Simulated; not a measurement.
# CoTe (P6_3/mmc): equation of state

Aim: energy against volume of CoTe in PBE, for its equilibrium volume and stiffness.

Program: an electronic-structure code. These are calculated values, not measurements. Logs are shortened: lines on timing, memory, paths and dates and some standing lists are left out, and cuts for length are marked.

### Step 1. The structure

The structure is hexagonal, space group P6_3/mmc (No. 194). Conventional cell: a = 3.886 Å, b = 3.886 Å, c = 5.360 Å, α = 90.00°, β = 90.00°, γ = 120.00°. Around Co (site symmetry -3m) lie 6 Te at 2.61 Å and 2 Co at 2.68 Å. Te (site symmetry -6m2) has 6 Co at 2.61 Å as nearest neighbours.

### Step 2. Single point, PBE, collinear spin, ferromagnetic start, 16.47 Å³/atom (volume scaled by 0.94)

input.yaml reads:

```yaml
crystal:
  lattice:
    - [3.8066699434, 0.0, 0.0]
    - [-1.9033349766, 3.2966728765, 0.0]
    - [0.0, 0.0, 5.2505820031]
  atoms:
    - { symbol: Co, position: [0.0, 0.0, 0.0], spin: 2.0 }
    - { symbol: Co, position: [0.0, 0.0, 0.5], spin: 2.0 }
    - { symbol: Te, position: [0.3333333333, 0.6666666667, 0.25] }
    - { symbol: Te, position: [0.6666666667, 0.3333333333, 0.75] }
hamiltonian:
  xc: pbe
  pseudopotentials: { kind: paw }
magnetization:
  spin_polarized: true
kpoints:
  mp_grid: { grid: [8, 8, 5] }
scf:
  occupations: { method: fermi_dirac, width: 0.05 }
output:
  forces: true
  stress: true
  eigenvalues: true
```

Potentials or basis: built-in PAW.

Started as:

```console
> dft run input.yaml --threads 2 --pin off --max-ram 5120MiB --backend cpu --events-out ev --progress --plain --runs-dir out
```

The program printed:

```text
Warning: RAYON_NUM_THREADS=2 ignored (pool sized by the plan → 2); use --threads N
Engine: dft, aarch64-unknown-linux-gnu
Pseudopotentials: kind: paw
Pseudopotential: Co, paw, valence charge 17, recommended cutoff 420 eV (normal), Co.paw
Pseudopotential: Te, paw, valence charge 16, recommended cutoff 420 eV (normal), Te.paw
Functional definition: PBE
  parameter kappa = 0.804
  parameter beta = 0.06672455060314922
  exchange = pbe_x(kappa = kappa, mu = beta*pi^2/3)
  correlation = pbe_c(beta = beta)
Crystal: 4 atoms, lattice volume = 65.891 Å³
Basis set: ecut = 420 eV, 1277 PW (Γ), exchange–correlation on 54×54×72 points (8 copies of the dense FFT grid, shifted against one another)
Bands: 42, of which v1, the nominal top of the filled ones, is band 33 counted from 1 (32 counted from 0)
Symmetry: 24 space group operations
Space group: P63/mmc (ITA 194), of the structure as read, at distance tolerance 4.0e-5 Å
Magnetic group: BNS 194.263 (UNI 1493), of the structure as read, at distance tolerance 4.0e-5 Å
k-points: 30 of 320
Non-local potential: Co, projectors of the file, l = 0: 3, l = 1: 2, l = 2: 3, l = 3: 1
Non-local potential: Te, projectors of the file, l = 0: 2, l = 1: 2, l = 2: 2, l = 3: 2
PAW form: soft (Blöchl's): semilocal exchange-correlation on the pseudo side does not see the compensation charge
PAW one-centre angular grid: Co, 590 points (default); XC on 64 Gauss nodes
PAW one-centre angular grid: Te, 590 points (default); XC on 64 Gauss nodes
Initial density: superposition of atomic densities (chi_scale 0.1, normalization cell)
Starting moments: Σ|m| = 4 μB on 2 of 4 sites
Initial wavefunctions: pseudopotential atomic-orbital guess
Functional: x = pbe(κ = 0.804, μ = 0.2195149727645171), c = pbe(β = 0.06672455060314922)
iter 1 solved again at ethr=2.94e-3 eV; its pass at ethr=3.10e-3 eV (dr2=1.94e0 eV) is discarded
SCF iter   1: F=—  HF=-24207.933785 eV  |F-HF|=—  |Δ(HF+E_count)|=         —  Δρ=1.17e-1 (↑9.40e-2 ↓1.17e-1)  dr2=1.95e0  dr2_m=6.46e0  M=1.131 μB ∫|m|=1.357 μB  β_m=0.30  ethr=2.94e-3  ⟨swp⟩=1.1  Hψ=12475  notcnv=0
Mixer restart at iter 1: flushing history
preconditioner: auto → Kerker (q_TF=auto, 2.729 Å⁻¹)  [metal: Δε(μ)=0.003 eV  Ē_g=8.635 eV  σ=0.050 eV  W_gap=0.02  n_scr=22 (ndim 8)  ℏωp=25.1 eV  f_vac=0.000  D(μ)=3.79/eV (n_scr^D=34)]
spin=Collinear: Kerker preconditioning applied to the charge; magnetization (m = ρ↑ − ρ↓) channel mixes plain (no charge-response kernel on spin).
SCF iter   2: F=—  HF=-24209.821454 eV  |F-HF|=—  |Δ(HF+E_count)|=    1.89e0  Δρ=9.96e-2 (↑7.34e-2 ↓9.96e-2)  dr2=1.93e0  dr2_m=4.34e0  M=0.875 μB ∫|m|=1.069 μB  β_m=0.48  ethr=2.94e-3  ⟨swp⟩=2.0  Hψ=3029  notcnv=0
SCF iter   3: F=—  HF=-24212.421897 eV  |F-HF|=—  |Δ(HF+E_count)|=    2.60e0  Δρ=2.89e-2 (↑2.89e-2 ↓1.11e-2)  dr2=3.57e-1  dr2_m=1.29e-1  M=0.278 μB ∫|m|=0.333 μB  β_m=0.57  ethr=2.93e-3  ⟨swp⟩=3.0  Hψ=4495  notcnv=0  defer=116
SCF iter   4: F=—  HF=-24212.161092 eV  |F-HF|=—  |Δ(HF+E_count)|=   2.61e-1  Δρ=5.36e-3 (↑5.36e-3 ↓5.03e-3)  dr2=1.30e-1  dr2_m=1.68e-3  M=0.116 μB ∫|m|=0.146 μB  β_m=0.60  ethr=5.41e-4  ⟨swp⟩=2.1  Hψ=4709  notcnv=0  defer=130
SCF iter   5: F=—  HF=-24212.202149 eV  |F-HF|=—  |Δ(HF+E_count)|=   4.11e-2  Δρ=1.22e-2 (↑1.22e-2 ↓6.47e-3)  dr2=1.15e-1  dr2_m=5.65e-3  M=0.087 μB ∫|m|=0.106 μB  β_m=0.80  ethr=1.96e-4  ⟨swp⟩=2.0  Hψ=3403  notcnv=0  defer=130
SCF iter   6: F=—  HF=-24212.247473 eV  |F-HF|=—  |Δ(HF+E_count)|=   4.53e-2  Δρ=8.73e-3 (↑8.69e-3 ↓8.73e-3)  dr2=1.33e-1  dr2_m=1.27e-4  M=0.018 μB ∫|m|=0.025 μB  β_m=0.90  ethr=1.74e-4  ⟨swp⟩=2.0  Hψ=3318  notcnv=0  defer=130
SCF iter   7: F=—  HF=-24212.250701 eV  |F-HF|=—  |Δ(HF+E_count)|=   3.23e-3  Δρ=4.84e-4 (↑4.84e-4 ↓4.20e-4)  dr2=4.28e-4  dr2_m=5.80e-5  M=0.010 μB ∫|m|=0.013 μB  β_m=0.95  ethr=1.74e-4  ⟨swp⟩=2.0  Hψ=3458  notcnv=0  defer=130
SCF iter   8: F=—  HF=-24212.250870 eV  |F-HF|=—  |Δ(HF+E_count)|=   1.69e-4  Δρ=2.31e-4 (↑1.70e-4 ↓2.31e-4)  dr2=8.26e-5  dr2_m=8.77e-6  M=0.004 μB ∫|m|=0.005 μB  β_m=0.97  ethr=6.49e-7  ⟨swp⟩=2.0  Hψ=4714  notcnv=0  defer=128
SCF iter   9: F=—  HF=-24212.250908 eV  |F-HF|=—  |Δ(HF+E_count)|=   3.81e-5  Δρ=2.00e-4 (↑1.87e-4 ↓2.00e-4)  dr2=7.40e-5  dr2_m=5.75e-8  M=0.000 μB ∫|m|=0.000 μB  β_m=0.94  ethr=1.25e-7  ⟨swp⟩=2.6  Hψ=4305  notcnv=0  defer=128
SCF iter  10: F=—  HF=-24212.250906 eV  |F-HF|=—  |Δ(HF+E_count)|=   1.16e-6  Δρ=2.31e-5 (↑2.31e-5 ↓1.88e-5)  dr2=6.02e-7  dr2_m=1.19e-7  M=-0.000 μB ∫|m|=0.001 μB  β_m=0.97  ethr=1.12e-7  ⟨swp⟩=2.0  Hψ=3215  notcnv=0  defer=128
SCF iter  11: F=—  HF=-24212.250907 eV  |F-HF|=—  |Δ(HF+E_count)|=   5.05e-7  Δρ=3.36e-5 (↑3.36e-5 ↓1.58e-5)  dr2=1.25e-6  dr2_m=5.18e-8  M=-0.000 μB ∫|m|=0.000 μB  β_m=0.97  ethr=9.12e-10  ⟨swp⟩=2.0  Hψ=4239  notcnv=0  defer=128
SCF iter  12: F=—  HF=-24212.250907 eV  |F-HF|=—  |Δ(HF+E_count)|=   2.33e-8  Δρ=1.22e-5 (↑1.22e-5 ↓2.01e-6)  dr2=9.96e-8  dr2_m=1.85e-8  M=-0.000 μB ∫|m|=0.000 μB  β_m=0.99  ethr=9.12e-10  ⟨swp⟩=2.0  Hψ=3011  notcnv=0  defer=128
SCF iter  13: F=—  HF=-24212.250907 eV  |F-HF|=—  |Δ(HF+E_count)|=   4.56e-9  Δρ=4.12e-6 (↑3.26e-6 ↓4.12e-6)  dr2=2.43e-8  dr2_m=1.22e-10  M=-0.000 μB ∫|m|=0.000 μB  β_m=0.88  ethr=1.51e-10  ⟨swp⟩=2.0  Hψ=3167  notcnv=0  defer=128
SCF iter  14: F=-24212.250907 eV  HF=-24212.250907 eV  |F-HF|=5.17e-10  |Δ(HF+E_count)|=   2.02e-9  Δρ=6.49e-7 (↑6.49e-7 ↓4.07e-7)  dr2=6.48e-10  dr2_m=1.08e-11  M=-0.000 μB ∫|m|=0.000 μB  ethr=3.68e-11  ⟨swp⟩=7.9  Hψ=9667  notcnv=0
SCF 1 converged in 14 iterations: F = -24212.250907 eV  dr2 = 6.48e-10
WARN: the starting moments were not kept: the SCF closed with an absolute magnetisation of 1.4e-5 μB, where they sum to 4 μB in size (2 sites). That is at most 0.1 of that sum. Measured as dr2_m measures the in/out step, that magnetisation stands 2.3e-10 eV from none, at or under the dr2_threshold of 1.0e-7 eV: it is no larger than a step whose dr2_m would equal this threshold. The system may hold no moment; this SCF shows only that its start led to no more than that. To try another start: raise the starting moments (crystal.atoms[].spin, magnetization.per_species, magnetization.initial_magnetization, or on a non-collinear deck that types none of these the spinor_matrix: blocks that start its atoms; where the total moment is fixed, keep their sum and leave initial_magnetization as it is; typed ones take the place of any that the run laid by itself, positive ones on a crystal's lanthanoids without a Hubbard term where scf.initial_density.shell_occupations: [] is typed) or, if the notice of its spin-set hold's release reads "site moments contracting" or "site moments show no strong build", lengthen the hold (scf.mixing.spin_hold: { on: { confirm: 4 } }). Each may lead to a state that holds a moment. A second SCF, from the converged charge density, with the starting moments and any scf.initial_density.shell_occupations laid on it anew, would have followed, and was not run: the deck does not ask for one (magnetization.retry_lost_moments is false, the default). To let it run, set magnetization.retry_lost_moments: true and run the deck again, where that key's refused combinations let it; where memory then withholds it, that run's warning says so.
SCF converged after 14 iterations
Magnetization: -0.0000 μB (33.0000 up, 33.0000 down)
Absolute magnetization: 0.0000 μB (∫|ρ↑−ρ↓|, with the PAW one-centre terms)
Spin contamination: 0.0000 ħ² per cell (⟨S²⟩ above its minimum at these occupations)
Per-site moments (μB) at R_I (Å): [(-6.648918961923868e-6, 1.0559745057297296), (-6.648918961933147e-6, 1.0559745057297296), (-1.5527563782064229e-7, 1.0559745057297298), (-1.5527563790639516e-7, 1.0559745057297296)]
Free energy (F): -24212.250907 eV
Harris-Foulkes:  -24212.250907 eV  (|F-HF|=5.17e-10)
Internal energy: -24212.221518 eV  (E = F + TS)
E sigma→0 (E₀):  -24212.236213 eV
Entropy (-TS):   -0.029389 eV (-7.347 meV/atom)
Fermi energy:    17.104974 eV
--- Per-component energies (eV) ---
  E_band       = -830.830237
  E_kinetic    = 1281.741560
  E_local      = -8381.011586  (includes V_loc(G=0)·N_el)
  E_nonlocal   = 303.749060
  E_hartree    = 4173.939262
  E_xc         = -569.595560
  E_vxc        = -623.195355  (∫ρ·V_xc dr)
  E_paw        = -12368.214829  (= ΣΔE_a)
  E_vpaw       = -1759.989569  (= ΣTr[D̂ρ^β])
  E_aug_tail   = -0.000259  (compensation charges beyond the density's cutoff)
  E_ewald      = -8652.829167
  E_smearing   = -0.029389  (= −TS)
  E_closure    = 0.000000  (closes the sum)
  Σ components = -24212.250907   (vs F -24212.250907, Δ=0.00e0)
--- Forces (eV/Å), atoms counted from 1 ---
  atom   1  Co     0.00000000    -0.00000000     0.00000000
  atom   2  Co     0.00000000     0.00000000     0.00000000
  atom   3  Te     0.00000000    -0.00000000     0.00000000
  atom   4  Te    -0.00000000     0.00000000     0.00000000
  max |Σ_I F_I| component: 5.78e-19 eV/Å
--- Stress (GPa, compression-positive) ---
        9.506515      -0.000000       0.000000
       -0.000000       9.506515       0.000000
        0.000000       0.000000       6.674656
  P = ⅓ Tr σ = 8.5626 GPa (85.626 kbar)
--- Band table (eV; the first three rows and the last of 60) ---
  k-point 0 ↑: bands = ["-77.5731", "-77.5632", "-41.0053", "-40.9001", "-40.8970", "-40.8970", "-40.8865", "-40.8865", "-20.8284", "-20.8284", "-20.8173", "-20.8147", "-20.8001", "-20.8001", "-20.8000", "-20.8000", "-20.7983", "-20.7983", "1.9880", "5.5798", "9.3974", "12.4753", "12.4753", "14.1455", "14.8182", "14.8182", "15.3098", "15.3098", "16.2666", "16.2666", "16.2699", "16.2699", "17.5844", "18.6089", "19.4518", "19.4518", "19.5284", "22.4236", "22.5735", "22.5735", "25.0757", "25.0757"]
  k-point 1 ↑: bands = ["-77.5721", "-77.5642", "-40.9953", "-40.9102", "-40.8960", "-40.8960", "-40.8875", "-40.8875", "-20.8265", "-20.8265", "-20.8170", "-20.8149", "-20.8062", "-20.8062", "-20.7978", "-20.7978", "-20.7965", "-20.7965", "2.1913", "4.8869", "10.3750", "12.6321", "12.6321", "14.2198", "14.6841", "14.6841", "14.9171", "14.9171", "15.9050", "15.9050", "17.1769", "17.1769", "17.1819", "17.6547", "19.3439", "19.3439", "20.0138", "22.4990", "22.4990", "22.8000", "24.1709", "24.1709"]
  k-point 2 ↑: bands = ["-77.5697", "-77.5667", "-40.9691", "-40.9366", "-40.8934", "-40.8934", "-40.8901", "-40.8901", "-20.8212", "-20.8212", "-20.8163", "-20.8155", "-20.8138", "-20.8138", "-20.7964", "-20.7964", "-20.7955", "-20.7955", "2.7902", "3.7398", "12.2850", "13.0889", "13.0889", "13.8030", "13.8030", "13.9338", "15.1896", "15.1896", "15.5594", "15.5594", "16.3591", "16.4941", "18.1892", "18.1892", "18.9525", "18.9525", "21.1165", "22.4924", "22.5509", "22.5509", "23.0894", "23.0894"]
  k-point 29 ↓: bands = ["-77.5696", "-77.5666", "-40.9689", "-40.9365", "-40.8947", "-40.8943", "-40.8914", "-40.8910", "-20.8251", "-20.8241", "-20.8222", "-20.8105", "-20.8034", "-20.8032", "-20.7958", "-20.7952", "-20.7931", "-20.7918", "4.7940", "4.9230", "9.9365", "10.2702", "10.9627", "11.7665", "13.7548", "13.7980", "15.1999", "15.5228", "15.5442", "15.6759", "16.0219", "16.0836", "16.3322", "16.5305", "19.1954", "19.7040", "22.4273", "23.3520", "23.3741", "23.9613", "24.8186", "25.9273"]
```

Run time: 16 s. Hardware: 2 threads of Arm Neoverse N1, shared host; peak memory 0.5 GiB.

Results:

| Property | Result |
| --- | --- |
| Free energy | -24212.2509 eV |
| Pressure | 8.6 GPa |
| Band gap on the k mesh | none (metal or under the smearing width) |
| Net moment | 0.00 μB per cell |
| Absolute moment | 0.00 μB per cell |

Caveat: the starting moments collapsed, and a magnetic state may lie lower; the starting moments weren't kept.

[end of part 1 of 2]
